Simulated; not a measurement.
## Debugging a calculation of HfS

Someone meant to compute HfS with PBE, plane waves and PAW and wrote this input.

```yaml
crystal:
  lattice:
    - [3.3851959966, 0.0, 0.0]
    - [-1.6925979983, 2.9316657298, 0.0]
    - [0.0, 0.0, 3.42923596]
  atoms:
    - { symbol: Hf, position: [0.0, 0.0, 0.0] }
    - { symbol: S, position: [0.6666666667, 0.3333333333, 0.5] }
basis:
  ecutwfc: 420
kpoints:
  mp_grid: { grid: [1, 1, 1] }
hamiltonian:
  xc: pbe
scf:
  occupations: { method: gaussian, width: 0.1 }
output:
  forces: true
  stress: true
  eigenvalues: true
```

Command:

```bash
dft run input.yaml --threads 1 --pin off --max-ram 2560MiB --backend cpu --events-out ev --progress --plain --runs-dir out
```

From the log (HF is the Harris–Foulkes energy, dr2 the density residual in eV):

```text
Pseudopotential: Hf, paw, valence charge 26, recommended cutoff 420 eV (normal)
Pseudopotential: S, paw, valence charge 6, recommended cutoff 420 eV (normal)
Crystal: 2 atoms, lattice volume = 34.033 Å³
Basis set: ecut = 420 eV, 671 PW (Γ), exchange–correlation on 48×48×48 points (8 copies of the dense FFT grid, shifted against one another)
Bands: 20, of which v1, the nominal top of the filled ones, is band 16 counted from 1 (15 counted from 0)
Symmetry: 12 space group operations
Space group: P-6m2 (ITA 187), of the structure as read, at distance tolerance 3.2e-5 Å
k-points: 1
Initial density: superposition of atomic densities, corrected by the library's trained network
SCF iter   1: HF=-16621.556939 eV  Δρ=6.12e-2  dr2=1.49e0
SCF iter   2: HF=-16621.137675 eV  Δρ=2.59e-2  dr2=1.48e-1
SCF iter   3: HF=-16621.159827 eV  Δρ=1.02e-2  dr2=4.03e-2
SCF iter   4: HF=-16621.156645 eV  Δρ=4.72e-3  dr2=7.75e-3
SCF iter   5: HF=-16621.156485 eV  Δρ=1.42e-3  dr2=5.09e-4
SCF iter   6: HF=-16621.156668 eV  Δρ=2.24e-4  dr2=1.20e-5
SCF iter   7: HF=-16621.156721 eV  Δρ=3.44e-5  dr2=2.66e-7
SCF iter   8: F=-16621.156721 eV  HF=-16621.156721 eV  Δρ=7.38e-6  dr2=1.52e-8
SCF 1 converged in 8 iterations: F = -16621.156721 eV  dr2 = 1.52e-8
SCF converged after 8 iterations
Free energy (F): -16621.156721 eV
E sigma→0 (E₀):  -16621.156721 eV
Fermi energy:    18.168371 eV
--- Forces (eV/Å), atoms counted from 1 ---
  atom   1  Hf     0.00000000     0.00000000     0.00000000
  atom   2  S      0.00000000    -0.00000000    -0.00000000
--- Stress (GPa, compression-positive) ---
       26.659187       0.000000      -0.000000
       -0.000000      26.659187       0.000000
       -0.000000       0.000000       6.659604
  P = ⅓ Tr σ = 19.9927 GPa (199.927 kbar)
```

Problem. The run finished without an error. What is wrong all the same?

Solution. The fault is one k-point for a metal. One point can't sample a Fermi surface. The cure is a converged mesh.

Fix:

```diff
 kpoints:
-  mp_grid: { grid: [1, 1, 1] }
+  mp_grid: { grid: [12, 12, 12] }
```

With the mended input the run converges and gives a pressure of 2.25 GPa, no gap. The faulty run's energy lay 2.63 eV per atom higher.

The mended run took 9.3 s on 1 thread of Intel(R) Xeon(R) Processor @ 2.70GHz (shared host), peak memory 0.42 GiB.